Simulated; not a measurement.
HgO: zone-centre modes under pressure

HgO, P3_121, a = 3.810 Å, c = 9.013 Å. This isn't the usual stable structure of the compound. The program: PBE, PAW, 420 eV, Γ-centred 9×9×4 mesh on 6 atoms, fixed occupations; no spin polarisation. Cell and atoms are relaxed at each pressure with the symmetry kept; optical modes at Γ by linear response, in cm⁻¹, matched by rank (the highest 3 distinct ones), without the LO field.

```tsv
P (GPa)	V (Å³/atom)	ω1	ω2	ω3
0	18.883	450.8	569.9	585.2
2	17.254	438.1	553.9	569.5
6	15.730	?	?	?
```

Q: Get each mode's Grüneisen parameter γ = −d ln ω/d ln V from the other rows and predict the missing frequencies.

A: ln(V/V0) = 0.0000, -0.0902, -0.1827; a line through ln(ω/ω0) of the 2 known rows gives ω1: γ = -0.317, predicted 425.4, computed 421.4; ω2: γ = -0.316, predicted 538.0, computed 535.7; ω3: γ = -0.301, predicted 553.8, computed 551.6. The worst miss is 1.0 %, or 14 % of the shift under pressure, so a constant γ serves at that level.

Spin–orbit coupling is left out, which can shift energies with elements as heavy as these.

Timing: 3 timed runs behind this (PBE phonon) took 6.1 to 6.7 min of wall time each, on 2 threads (processor not recorded). The program was a development build.
